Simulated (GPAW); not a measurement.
# Sb (R-3m) in GPAW: a series of runs, part 2 of 2

GPAW 26.7.0.

### Step 4. Relaxation of cell and atoms, PBEsol+D3

Input file run.py:

```python
from ase import Atoms
from ase.calculators.mixing import SumCalculator
from ase.filters import FrechetCellFilter
from ase.io import write
from ase.optimize import BFGS
from dftd3.ase import DFTD3
from gpaw import GPAW, PW, setup_paths

setup_paths.insert(0, '.')

atoms = Atoms(['Sb', 'Sb'],
              cell=[[2.1542, 1.2437279499, 3.758],
                    [-2.1542, 1.2437279499, 3.758],
                    [0.0, -2.4874558998, 3.758]],
              scaled_positions=[[0.76651, 0.76651, 0.76651],
                                [0.23349, 0.23349, 0.23349]],
              pbc=True)

calc = GPAW(mode=PW(600),
            xc='PBEsol',
            kpts={'size': (6, 6, 6), 'gamma': True},
            occupations={'name': 'fermi-dirac', 'width': 0.05},
            nbands=25,
            convergence={'density': 1e-05, 'forces': 0.0001},
            maxiter=150,
            txt='gpaw.txt')
atoms.calc = SumCalculator([calc, DFTD3(method='pbesol', damping='d3zero')])
opt = BFGS(FrechetCellFilter(atoms), trajectory='relax.traj', logfile='-')
done = opt.run(fmax=0.02, steps=60)
calc.write('gs.gpw')
write('result.traj', atoms)
print('Converged:', done)
print('Cell:', atoms.cell.cellpar().round(4))
print('Volume:', round(atoms.get_volume(), 4))
print(atoms.get_scaled_positions().round(5))
```

Potentials or basis: PAW data sets generated in the run's folder for this functional, pw.

Command:

```sh
$ gpaw-setup -f PBEsol Sb
$ OMP_NUM_THREADS=1 python run.py
```

gpaw.txt:

```text
__  _  _
 | _ |_)|_||  |
 |__||  | ||/\| - 26.7.0

Input parameters:
  mode=PW(ecut=600.0),
  convergence={'density': 1e-05, 'forces': 0.0001},
  kpts=MonkhorstPack(size=(6, 6, 6), gamma=True),
  maxiter=150,
  nbands=25,
  occupations=Occupations(name='fermi-dirac', width=0.05),
  xc=XC(name='PBEsol')

Diagonalizing LCAO Hamiltonian
Converting LCAO to pw mode

       Sb

       Sb

Atoms  # Å, Bohr magnetons
|   | symbol |         x |         y |        z |    initial magnetic moments |
|---|--------|-----------|-----------|----------|-----------------------------|
| 0 |     Sb |  0.000000 | -0.000000 | 8.641634 | ( 0.0000,  0.0000,  0.0000) |
| 1 |     Sb | -0.000000 | -0.000000 | 2.632366 | ( 0.0000,  0.0000,  0.0000) |

Unit cell  # Å
| periodic |         x |         y |        z |  lengths |    angles |
|----------|-----------|-----------|----------|----------|-----------|
|      yes |  2.154200 |  1.243728 | 3.758000 | 4.506662 | 57.110173 |
|      yes | -2.154200 |  1.243728 | 3.758000 | 4.506662 | 57.110173 |
|      yes |  0.000000 | -2.487456 | 3.758000 | 4.506662 | 57.110173 |

Number of symmetries: 12
Symmetry operations  # r_c * U_cc + t_c -> r_c
|    | kind |            matrix            |
|----|------|------------------------------|
|  0 |  E   |  1, 0, 0,  0, 1, 0,  0, 0, 1 |
|  1 |  σ   |  1, 0, 0,  0, 0, 1,  0, 1, 0 |
|  2 |  σ   |  0, 1, 0,  1, 0, 0,  0, 0, 1 |
|  3 |  C3  |  0, 1, 0,  0, 0, 1,  1, 0, 0 |
|  4 |  C3  |  0, 0, 1,  1, 0, 0,  0, 1, 0 |
|  5 |  σ   |  0, 0, 1,  0, 1, 0,  1, 0, 0 |
|  6 |  C2  |  0, 0,-1,  0,-1, 0, -1, 0, 0 |
|  7 |  S6  |  0, 0,-1, -1, 0, 0,  0,-1, 0 |
|  8 |  S6  |  0,-1, 0,  0, 0,-1, -1, 0, 0 |
|  9 |  C2  |  0,-1, 0, -1, 0, 0,  0, 0,-1 |
| 10 |  C2  | -1, 0, 0,  0, 0,-1,  0,-1, 0 |
| 11 |  i   | -1, 0, 0,  0,-1, 0,  0, 0,-1 |

BZ-sampling:
  Number of BZ points: 216
  Number of IBZ points: 32
[... 353 lines left out ...]
Fermi level: 6.873
Eigenvalues  # (at kpt = [0.000, 0.000, 0.000])
| band index |      eig [eV] | occ [0-2] |
|------------|---------------|-----------|
|          0 |       -22.547 |     2.000 |
|        ... |               |           |
|          7 |       -22.338 |     2.000 |
|          8 |       -22.260 |     2.000 |
|          9 |       -22.260 |     2.000 |
|         10 |        -5.915 |     2.000 |
|         11 |         2.036 |     2.000 |
|         12 |         4.766 |     2.000 |
[... 8 lines left out ...]
|         21 |        13.337 |     0.000 |
|         22 |        13.890 |     0.000 |
|        ... |               |           |
|         24 |        14.476 |     0.000 |

No gap
No difference between direct/indirect transitions

Stress tensor  # eV/Ang^3
|         x |         y |        z |
|-----------|-----------|----------|
| -0.000819 |  0.000000 | 0.000000 |
|  0.000000 | -0.000819 | 0.000000 |
|  0.000000 |  0.000000 | 0.000821 |

Forces  # eV/Ang
|        x |        y |        z |
|----------|----------|----------|
|  0.00000 |  0.00000 | -0.02594 |  # Sb   0
| -0.00000 | -0.00000 |  0.02594 |  # Sb   1

Interpolating wave functions to new cell

       Sb

       Sb

Atoms  # Å, Bohr magnetons
|   | symbol |         x |        y |        z |    initial magnetic moments |
|---|--------|-----------|----------|----------|-----------------------------|
| 0 |     Sb |  0.000000 | 0.000000 | 8.563732 | ( 0.0000,  0.0000,  0.0000) |
| 1 |     Sb | -0.000000 | 0.000000 | 2.608957 | ( 0.0000,  0.0000,  0.0000) |

Unit cell  # Å
| periodic |         x |         y |        z |  lengths |    angles |
|----------|-----------|-----------|----------|----------|-----------|
|      yes |  2.141697 |  1.236509 | 3.724230 | 4.470538 | 57.249251 |
|      yes | -2.141697 |  1.236509 | 3.724230 | 4.470538 | 57.249251 |
|      yes | -0.000000 | -2.473018 | 3.724230 | 4.470538 | 57.249251 |

Number of symmetries: 12
Symmetry operations  # r_c * U_cc + t_c -> r_c
|    | kind |            matrix            |
|----|------|------------------------------|
|  0 |  E   |  1, 0, 0,  0, 1, 0,  0, 0, 1 |
|  1 |  σ   |  1, 0, 0,  0, 0, 1,  0, 1, 0 |
|  2 |  σ   |  0, 1, 0,  1, 0, 0,  0, 0, 1 |
|  3 |  C3  |  0, 1, 0,  0, 0, 1,  1, 0, 0 |
|  4 |  C3  |  0, 0, 1,  1, 0, 0,  0, 1, 0 |
|  5 |  σ   |  0, 0, 1,  0, 1, 0,  1, 0, 0 |
|  6 |  C2  |  0, 0,-1,  0,-1, 0, -1, 0, 0 |
|  7 |  S6  |  0, 0,-1, -1, 0, 0,  0,-1, 0 |
|  8 |  S6  |  0,-1, 0,  0, 0,-1, -1, 0, 0 |
[... 1444 lines left out ...]
|         10 |        -5.783 |     2.000 |
|         11 |         2.451 |     2.000 |
|         12 |         5.077 |     2.000 |
[... 8 lines left out ...]
|         21 |        13.573 |     0.000 |
|         22 |        14.155 |     0.000 |
|        ... |               |           |
|         24 |        14.921 |     0.000 |

No gap
No difference between direct/indirect transitions

Stress tensor  # eV/Ang^3
|         x |         y |         z |
|-----------|-----------|-----------|
| -0.005217 |  0.000000 |  0.000000 |
|  0.000000 | -0.005217 |  0.000000 |
|  0.000000 |  0.000000 | -0.005635 |

Forces  # eV/Ang
|        x |        y |        z |
|----------|----------|----------|
|  0.00000 |  0.00000 |  0.00066 |  # Sb   0
| -0.00000 | -0.00000 | -0.00066 |  # Sb   1

# Writing to gs.gpw (mode='')
```

stdout:

```text
Step          Energy          fmax
BFGS:    0      -10.123785        0.269889
BFGS:    1      -10.125560        0.220944
BFGS:    2      -10.128285        0.091146
BFGS:    3      -10.128596        0.086108
BFGS:    4      -10.130413        0.048351
BFGS:    5      -10.130547        0.027900
BFGS:    6      -10.130616        0.026676
BFGS:    7      -10.130706        0.027097
BFGS:    8      -10.130802        0.017737
Converged: True
Cell: [ 4.4345  4.4345  4.4345 57.9247 57.9247 57.9247]
Volume: 58.7276
[[0.76504 0.76504 0.76504]
 [0.23496 0.23496 0.23496]]
```

Hardware: 1 thread of Arm Neoverse V1, shared host.

Results:

* Free energy: -10.1320 eV
* Relaxed volume: 29.36 Å³/atom
* Relaxed cell: a = 4.435 Å, b = 4.435 Å, c = 4.435 Å, α = 57.92°, β = 57.92°, γ = 57.92°
* Space group after relaxing (to 0.05 Å): R-3m (No. 166)
* Energy gained by relaxing: 3.5 meV/atom
* Ionic steps: 9
* Pressure after relaxing: -0.1 GPa
* Largest force after relaxing: 0.016 eV/Å
* Band gap on the k mesh: none (metal or under the smearing width)
* Dispersion energy per atom: -0.221 eV

Forces on the atoms (eV/Å):
```
Sb   0.000  0.000  0.016
Sb   0.000  0.000 -0.016
```

The path:
```csv
step,energy change (eV),largest force (eV/Å),pressure (GPa),volume (Å³)
1,0.0000,0.0182,-1.15,60.41
2,-0.0018,0.0091,-0.88,60.13
3,-0.0045,0.0920,0.03,59.18
4,-0.0048,0.0870,0.07,59.09
5,-0.0066,0.0059,0.16,58.58
6,-0.0068,0.0124,0.07,58.62
7,-0.0068,0.0203,0.00,58.67
8,-0.0069,0.0223,-0.05,58.70
9,-0.0070,0.0157,-0.07,58.73
```

Final structure:
```xyz
2
Lattice="2.1474 1.2398 3.6765 -2.1474 1.2398 3.6765 0.0000 -2.4796 3.6765" Properties=species:S:1:pos:R:3 pbc="T T T"
Sb    0.0000    0.0000    8.4381
Sb    0.0000    0.0000    2.5915
```

Levels at points of the mesh, in eV from the Fermi level:
| k point | band 11 | band 12 | band 13 | band 14 | band 15 | band 16 | band 17 | band 18 | band 19 | band 20 |
| --- | --- | --- | --- | --- | --- | --- | --- | --- | --- | --- |
| (0.00, 0.00, 0.00) | -12.92 | -4.68 | -2.06 | -1.89 | -1.89 | 2.21 | 2.77 | 2.77 | 4.97 | 4.97 |
| (0.50, 0.00, 0.00) | -10.47 | -9.81 | -1.90 | -1.73 | -0.35 | -0.23 | 0.17 | 0.30 | 7.78 | 8.64 |
| (0.50, 0.50, 0.00) | -10.44 | -7.98 | -5.68 | -3.88 | -3.83 | 1.45 | 5.09 | 5.54 | 7.19 | 9.25 |
| (0.50, 0.50, 0.50) | -11.19 | -9.21 | -1.36 | -1.36 | -0.52 | -0.06 | -0.06 | 0.97 | 7.20 | 9.07 |

Caveat: the real-space grid changes only in steps as the cell moves; pairwise dispersion overbinds metals, which lowers pressure and volume. The run has no spin-orbit coupling, so splittings on Sb are missing.

### Step 5. For comparison

An earlier run on the cell as given: functional PBEsol; potentials or basis PAW data sets generated in the run's folder for this functional; cutoff 600 eV; basis pw; k mesh 8 × 8 × 8; occupations fermi-dirac, width 0.05 eV; no spin polarisation.

* Pressure: -0.3 GPa
* Largest force: 0.086 eV/Å
* Band gap on the k mesh: none (metal or under the smearing width)

### Step 6. The runs side by side

| task | level | potentials or basis | cell | k mesh | cutoff (eV) | maxiter | convergence | optimizer | fmax | max steps | gap on the mesh (eV) | pressure (GPa) | relaxed volume (Å³/atom) | largest force (eV/Å) |
| --- | --- | --- | --- | --- | --- | --- | --- | --- | --- | --- | --- | --- | --- | --- |
| single point | r2SCAN | GPAW PAW data sets (gpaw-data 1.2.1), pw | as given | 6 × 6 × 6 | 450 | 120 | default | - | - | - | none | -0.2 | - | 0.10 |
| relaxation of cell and atoms | PBEsol | PAW data sets generated in the run's folder for this functional, pw | relaxed | 6 × 6 × 6 | 600 | 150 | density=1e-05 forces=0.0001 | BFGS | 0.02 eV/Å | 60 | none | 0.1 | 29.96 | - |
| relaxation of cell and atoms | PBEsol+D3 | PAW data sets generated in the run's folder for this functional, pw | relaxed | 6 × 6 × 6 | 600 | 150 | density=1e-05 forces=0.0001 | BFGS | 0.02 eV/Å | 60 | none | -0.1 | 29.36 | 0.02 |
| single point | PBEsol | PAW data sets generated in the run's folder for this functional, pw | as given | 8 × 8 × 8 | 600 | 150 | - | - | - | - | none | -0.3 | - | 0.09 |

Alike in all rows: no spin polarisation; smearing fermi-dirac 0.05 eV.

Caveats: the real-space grid changes only in steps as the cell moves (some runs); the cutoff is short for stress and forces, so pressures can be off by a GPa or more (some runs); the PAW data sets were made with another functional, which shifts forces and pressure a little (some runs); pairwise dispersion overbinds metals, which lowers pressure and volume (some runs).

Absolute energies hang on the potentials; compare differences alone.
